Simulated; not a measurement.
# TaF3 (Pm-3m): a series of runs

One crystal, TaF3, is run at these levels: PBEsol; tasks: single point, equation of state.

All numbers are computed with an electronic-structure code; they aren't measurements. Logs are shortened: lines on timing, memory, paths and dates and some standing lists are left out, and cuts for length are marked.

**1. The structure**

It takes space group Pm-3m (No. 221, cubic). The conventional cell has a = 3.901 Å, b = 3.901 Å, c = 3.901 Å, α = 90.00°, β = 90.00°, γ = 90.00°. Ta (site symmetry m-3m) has 6 F at 1.95 Å as nearest neighbours. F (site symmetry 4/mmm) has 2 Ta at 1.95 Å as nearest neighbours.

**2. Single point, PBEsol, 13.95 Å³/atom (volume scaled by 0.94)**

File input.yaml:

```yaml
crystal:
  lattice:
    - [3.8215613273, 0.0, 0.0]
    - [0.0, 3.8215613273, 0.0]
    - [0.0, 0.0, 3.8215613273]
  atoms:
    - { symbol: Ta, position: [0.0, 0.0, 0.0] }
    - { symbol: F, position: [0.0, 0.0, 0.5] }
    - { symbol: F, position: [0.0, 0.5, 0.0] }
    - { symbol: F, position: [0.5, 0.0, 0.0] }
kpoints:
  mp_grid: { grid: [7, 7, 7] }
scf:
  occupations: { method: fermi_dirac, width: 0.05 }
hamiltonian:
  xc: pbesol
  pseudopotentials: { kind: all_electron, lapw: { basis_error: 0.002 } }
output:
  forces: true
  stress: true
  eigenvalues: true
```

Potentials or basis: all-electron LAPW, scalar-relativistic.

The run is started by

```sh
dft run input.yaml --threads 2 --pin off --max-ram 6144MiB --backend cpu --events-out ev --progress --plain --runs-dir out
```

Log:

```text
Warning: RAYON_NUM_THREADS=2 ignored (pool sized by the plan → 2); use --threads N
LAPW: plane waves up to 11.341 Å⁻¹, error target 2.0e-3 eV per atom; small_component_spin mean_spin; F in spheres of 0.819 Å, 9 of its electrons in bands, Dirac shells []; Ta in spheres of 1.092 Å, 45 of its electrons in bands, Dirac shells [] (how accurate: hamiltonian.pseudopotentials.lapw.basis_error, Limitations)
Engine: dft, aarch64-unknown-linux-gnu
Pseudopotentials: kind: all_electron
Pseudopotential: Ta, LAPW, valence charge 45, lapw/all_electron/scalar/gaussian/Ta, Koelling and Harmon's equation, gaussian nucleus
Pseudopotential: F, LAPW, valence charge 9, lapw/all_electron/scalar/gaussian/F, Koelling and Harmon's equation, gaussian nucleus
Functional definition: PBEsol
  exchange = pbesol_x
  correlation = pbesol_c
Crystal: 4 atoms, lattice volume = 55.811 Å³
Basis set: ecut = 490.05110912978597 eV, 1357 PW (Γ), exchange–correlation at level 2
Bands: 44, of which v1, the nominal top of the filled ones, is band 36 counted from 1 (35 counted from 0)
Symmetry: 48 space group operations
Space group: Pm-3m (ITA 221), of the structure as read, at distance tolerance 3.8e-5 Å
k-points: 20 of 343
Non-local potential: Ta, projectors of the file, none
Non-local potential: F, projectors of the file, none
Initial density: superposition of atomic densities (chi_scale 0.1, normalization cell, long waves kept (reshape's long-wave potential 0.01 eV rms))
Initial wavefunctions: plane waves of lowest kinetic energy (no species holds an atomic orbital)
Functional: x = pbesol(κ = 0.804, μ = 0.12345679012345678), c = pbesol(β = 0.046)
iter 1 solved again at ethr=2.98e-3 eV; its pass at ethr=1.00e-1 eV (dr2=2.15e0 eV) is discarded
SCF iter   1: F=—  HF=-432577.253631 eV  |F-HF|=—  |Δ(HF+E_count)|=         —  Δρ=6.44e-2  dr2=2.15e0  ethr=2.98e-3  ⟨swp⟩=2.1  Hψ=5616  notcnv=0
preconditioner: auto → LDOS  [metal: Δε(μ)=0.032 eV  Ē_g=24.484 eV  σ=0.050 eV  W_gap=0.16  n_scr=18 (ndim 8)  ℏωp=33.7 eV  f_vac=0.317  D(μ)=4.21/eV (n_scr^D=56)  β→1.0]
iter 2 solved again at ethr=9.65e-5 eV; its pass at ethr=2.98e-3 eV (dr2=6.95e-2 eV) is discarded
SCF iter   2: F=—  HF=-432575.860744 eV  |F-HF|=—  |Δ(HF+E_count)|=    1.39e0  Δρ=2.15e-2  dr2=6.95e-2  ethr=9.65e-5  ⟨swp⟩=2.0  Hψ=4767  notcnv=0
SCF iter   3: F=—  HF=-432575.976808 eV  |F-HF|=—  |Δ(HF+E_count)|=   1.16e-1  Δρ=7.47e-3  dr2=3.00e-2  ethr=9.65e-5  ⟨swp⟩=3.0  Hψ=2892  notcnv=0
SCF iter   4: F=—  HF=-432575.989630 eV  |F-HF|=—  |Δ(HF+E_count)|=         —  Δρ=2.69e-3  dr2=4.06e-3  ethr=4.17e-5  ⟨swp⟩=2.6  Hψ=2661  notcnv=0
the basis was enlarged: its passes take 242.5 KiB over the memory plan, 2 of 2 planned eigensolver slots
SCF iter   5: F=—  HF=-432575.972742 eV  |F-HF|=—  |Δ(HF+E_count)|=   1.69e-2  Δρ=1.93e-3  dr2=1.75e-3  ethr=5.65e-6  ⟨swp⟩=2.9  Hψ=2530  notcnv=0
SCF iter   6: F=—  HF=-432575.973610 eV  |F-HF|=—  |Δ(HF+E_count)|=   8.68e-4  Δρ=2.84e-4  dr2=4.65e-5  ethr=2.43e-6  ⟨swp⟩=3.0  Hψ=2658  notcnv=0
SCF iter   7: F=—  HF=-432575.973677 eV  |F-HF|=—  |Δ(HF+E_count)|=   6.67e-5  Δρ=5.93e-5  dr2=4.54e-6  ethr=6.46e-8  ⟨swp⟩=3.1  Hψ=2673  notcnv=0
SCF iter   8: F=—  HF=-432575.973682 eV  |F-HF|=—  |Δ(HF+E_count)|=   5.14e-6  Δρ=4.53e-5  dr2=2.99e-6  ethr=6.30e-9  ⟨swp⟩=3.0  Hψ=2598  notcnv=0
SCF iter   9: F=-432575.973683 eV  HF=-432575.973683 eV  |F-HF|=9.72e-9  |Δ(HF+E_count)|=   1.46e-6  Δρ=7.67e-6  dr2=6.01e-8  ethr=4.16e-9  ⟨swp⟩=3.1  Hψ=2655  notcnv=0
SCF 1 converged in 9 iterations: F = -432575.973683 eV  dr2 = 6.01e-8
SCF converged after 9 iterations
Free energy (F): -432575.973683 eV
Harris-Foulkes:  -432575.973683 eV  (|F-HF|=9.72e-9)
Internal energy: -432575.942448 eV  (E = F + TS)
E sigma→0 (E₀):  -432575.958066 eV
Entropy (-TS):   -0.031235 eV (-7.809 meV/atom)
Fermi energy:    13.008297 eV
--- Per-component energies (eV) ---
  E_band       = -9681.670531
  E_kinetic    = 481910.395909
  E_xc         = -9326.290716
  E_electrostatic = -905160.047641  (all electrons and nuclei)
  E_smearing   = -0.031235  (= −TS)
  E_closure    = 0.000000  (closes the sum)
  E_atoms      = -432551.258291  (free atoms, spherical and without spin; not in F)
  Σ components = -432575.973683   (vs F -432575.973683, Δ=0.00e0)
  Basis errors (estimates in eV, not in F): energy 9.8e-4 per atom: plane waves 9.0e-4 (5.6e-4 summed), levels above the bands 8.4e-78, relativity 6.0e-8, radial functions 8.2e-5, core shells 3.1e-10; eigenvalues (radial functions only) 1.2e-5; not estimated: angular momenta, meshes, grids; target (lapw.basis_error) 2.0e-3; muffin-tin radii F 0.819 Å, Ta 1.092 Å
--- Forces (eV/Å), atoms counted from 1 ---
  atom   1  Ta     0.00000000    -0.00000000     0.00000000
  atom   2  F     -0.00000000    -0.00000000    -0.00000000
  atom   3  F     -0.00000000     0.00000000     0.00000000
  atom   4  F      0.00000000     0.00000000     0.00000000
  max |Σ_I F_I| component: 2.30e-30 eV/Å
--- Stress (GPa, compression-positive) ---
       34.344778       0.000000       0.000000
        0.000000      34.344778       0.000000
        0.000000       0.000000      34.344778
  P = ⅓ Tr σ = 34.3448 GPa (343.448 kbar)
--- Band table (eV; the first three rows and the last of 20) ---
  k-point 0: bands = ["-644.9988", "-644.9988", "-644.9988", "-523.0823", "-383.7756", "-383.7756", "-383.7756", "-205.5930", "-205.5930", "-205.5346", "-205.5346", "-205.5346", "-57.1052", "-24.0873", "-24.0873", "-24.0873", "-16.4259", "-16.1115", "-16.1115", "-8.7760", "-8.7760", "-8.7760", "-8.6831", "-8.6831", "-8.6831", "-8.6163", "2.5772", "2.5772", "2.5772", "3.4103", "3.4103", "3.4103", "3.5798", "3.5798", "3.5798", "11.6147", "11.6147", "11.6147", "12.3254", "15.9889", "15.9889", "21.5501", "21.5501", "22.5866"]
  k-point 1: bands = ["-644.9988", "-644.9988", "-644.9988", "-523.0823", "-383.7756", "-383.7756", "-383.7756", "-205.5930", "-205.5930", "-205.5346", "-205.5346", "-205.5346", "-57.1047", "-24.1904", "-24.0857", "-24.0857", "-16.3620", "-16.1100", "-15.8997", "-8.7752", "-8.7752", "-8.7589", "-8.6833", "-8.6818", "-8.6818", "-8.6163", "2.2158", "2.5727", "2.5727", "3.1688", "3.2966", "3.2966", "3.3801", "3.5535", "3.5535", "11.6333", "11.9565", "11.9565", "12.6456", "16.0181", "16.5634", "20.2637", "21.7353", "22.3507"]
  k-point 2: bands = ["-644.9988", "-644.9988", "-644.9988", "-523.0823", "-383.7756", "-383.7756", "-383.7756", "-205.5930", "-205.5930", "-205.5346", "-205.5346", "-205.5346", "-57.1037", "-24.4059", "-24.0822", "-24.0822", "-16.3231", "-16.1064", "-15.3093", "-8.7734", "-8.7734", "-8.7105", "-8.6836", "-8.6788", "-8.6788", "-8.6165", "0.9852", "2.5499", "2.5499", "2.8217", "3.0346", "3.0346", "3.3133", "3.5423", "3.5423", "11.6754", "12.7252", "12.7252", "13.4725", "16.0802", "17.0709", "19.3034", "22.1935", "22.9336"]
  k-point 19: bands = ["-644.9988", "-644.9988", "-644.9988", "-523.0823", "-383.7756", "-383.7756", "-383.7756", "-205.5930", "-205.5930", "-205.5346", "-205.5346", "-205.5346", "-57.0984", "-24.5479", "-24.5473", "-24.5473", "-14.7974", "-14.7806", "-14.7806", "-8.6702", "-8.6702", "-8.6701", "-8.6460", "-8.6454", "-8.6454", "-8.6176", "-0.0907", "-0.0907", "0.1159", "1.1270", "1.1481", "1.1481", "4.0703", "4.0703", "4.0890", "14.8102", "14.8797", "14.8797", "16.4633", "19.4436", "20.2582", "20.2582", "21.0728", "21.0728"]
```

Wall time 17 s (2 threads of Arm Neoverse V2, shared host); peak memory 0.44 GiB.

Results:

- Free energy: -432575.9737 eV
- Pressure: 34.3 GPa
- Band gap on the k mesh: none (metal or under the smearing width)

**3. Single point, PBEsol, 14.25 Å³/atom (volume scaled by 0.96)**

Changes to input.yaml since step 2:

```diff
@@ -2,5 +2,5 @@
   lattice:
-    - [3.8215613273, 0.0, 0.0]
-    - [0.0, 3.8215613273, 0.0]
-    - [0.0, 0.0, 3.8215613273]
+    - [3.8484746178, 0.0, 0.0]
+    - [0.0, 3.8484746178, 0.0]
+    - [0.0, 0.0, 3.8484746178]
   atoms:
```

Potentials or basis: all-electron LAPW, scalar-relativistic.

The run is started by

```sh
dft run input.yaml --threads 2 --pin off --max-ram 6144MiB --backend cpu --events-out ev --progress --plain --runs-dir out
```

Run time: 17 s. Hardware: 2 threads of Arm Neoverse V2, shared host; peak memory 0.45 GiB.

The run converged. Its results:

```yaml
Free_energy: -432576.2092 eV
Pressure: 29.3 GPa
Band_gap_on_the_k_mesh: none (metal or under the smearing width)
```

**4. Single point, PBEsol, 14.55 Å³/atom (volume scaled by 0.98)**

Changes to input.yaml since step 3:

```diff
@@ -2,5 +2,5 @@
   lattice:
-    - [3.8484746178, 0.0, 0.0]
-    - [0.0, 3.8484746178, 0.0]
-    - [0.0, 0.0, 3.8484746178]
+    - [3.8750166607, 0.0, 0.0]
+    - [0.0, 3.8750166607, 0.0]
+    - [0.0, 0.0, 3.8750166607]
   atoms:
```

The run is started by

```sh
dft run input.yaml --threads 2 --pin off --max-ram 6144MiB --backend cpu --events-out ev --progress --plain --runs-dir out
```

It took 18 s on 2 threads of Arm Neoverse V2, shared host; peak memory 0.45 GiB.

The run converged. Its results:

| Property | Result |
| --- | --- |
| Free energy | -432576.4091 eV |
| Pressure | 24.7 GPa |
| Band gap on the k mesh | none (metal or under the smearing width) |

**5. Single point, PBEsol, 14.84 Å³/atom**

Changes to input.yaml since step 4:

```diff
@@ -2,5 +2,5 @@
   lattice:
-    - [3.8750166607, 0.0, 0.0]
-    - [0.0, 3.8750166607, 0.0]
-    - [0.0, 0.0, 3.8750166607]
+    - [3.9012, 0.0, 0.0]
+    - [0.0, 3.9012, 0.0]
+    - [0.0, 0.0, 3.9012]
   atoms:
```

The run is started by

```sh
dft run input.yaml --threads 2 --pin off --max-ram 6144MiB --backend cpu --events-out ev --progress --plain --runs-dir out
```

Run time: 17 s. Hardware: 2 threads of Arm Neoverse V2, shared host; peak memory 0.44 GiB.

The run converged. Its results:

- Free energy: -432576.5766 eV
- Pressure: 20.5 GPa
- Band gap on the k mesh: none (metal or under the smearing width)

**6. Single point, PBEsol, 15.14 Å³/atom (volume scaled by 1.02)**

Changes to input.yaml since step 5:

```diff
@@ -2,5 +2,5 @@
   lattice:
-    - [3.9012, 0.0, 0.0]
-    - [0.0, 3.9012, 0.0]
-    - [0.0, 0.0, 3.9012]
+    - [3.9270365145, 0.0, 0.0]
+    - [0.0, 3.9270365145, 0.0]
+    - [0.0, 0.0, 3.9270365145]
   atoms:
```

Potentials or basis: all-electron LAPW, scalar-relativistic.

The run is started by

```sh
dft run input.yaml --threads 2 --pin off --max-ram 6144MiB --backend cpu --events-out ev --progress --plain --runs-dir out
```

It took 18 s on 2 threads of Arm Neoverse V2, shared host; peak memory 0.44 GiB.

It converged, with:

* Free energy: -432576.7141 eV
* Pressure: 16.7 GPa
* Band gap on the k mesh: none (metal or under the smearing width)

**7. Single point, PBEsol, 15.44 Å³/atom (volume scaled by 1.04)**

Changes to input.yaml since step 6:

```diff
@@ -2,5 +2,5 @@
   lattice:
-    - [3.9270365145, 0.0, 0.0]
-    - [0.0, 3.9270365145, 0.0]
-    - [0.0, 0.0, 3.9270365145]
+    - [3.9525374662, 0.0, 0.0]
+    - [0.0, 3.9525374662, 0.0]
+    - [0.0, 0.0, 3.9525374662]
   atoms:
```

The run is started by

```sh
dft run input.yaml --threads 2 --pin off --max-ram 6144MiB --backend cpu --events-out ev --progress --plain --runs-dir out
```

Wall time 16 s (2 threads of Arm Neoverse V2, shared host); peak memory 0.43 GiB.

The run converged. Its results:

```
Free energy            : -432576.8247 eV
Pressure               : 13.2 GPa
Band gap on the k mesh : none (metal or under the smearing width)
```

**8. Single point, PBEsol, 15.73 Å³/atom (volume scaled by 1.06)**

Changes to input.yaml since step 7:

```diff
@@ -2,5 +2,5 @@
   lattice:
-    - [3.9525374662, 0.0, 0.0]
-    - [0.0, 3.9525374662, 0.0]
-    - [0.0, 0.0, 3.9525374662]
+    - [3.9777135428, 0.0, 0.0]
+    - [0.0, 3.9777135428, 0.0]
+    - [0.0, 0.0, 3.9777135428]
   atoms:
```

The run is started by

```sh
dft run input.yaml --threads 2 --pin off --max-ram 6144MiB --backend cpu --events-out ev --progress --plain --runs-dir out
```

Run time: 16 s. Hardware: 2 threads of Arm Neoverse V2, shared host; peak memory 0.44 GiB.

The run converged. Its results:

* Free energy: -432576.9109 eV
* Pressure: 10.1 GPa
* Band gap on the k mesh: none (metal or under the smearing width)

**9. Equation of state, PBEsol**

Potentials or basis: all-electron LAPW, scalar-relativistic.

No new run: the results of the series are fitted here.

What came out:

```yaml
Equilibrium_volume: "16.90 Å³/atom (rough: see the caveat)"
Bulk_modulus: 121 GPa (rough)
```

Energy against volume, from the lowest point:
```csv
volume (Å³/atom),energy (meV/atom)
13.953,234.31
14.250,175.44
14.547,125.45
14.843,83.60
15.140,49.20
15.437,21.55
15.734,0.00
```

Caveat: the minimum lies near or beyond the end of the volumes run. Spin-orbit coupling is left out, which matters for the levels of Ta.
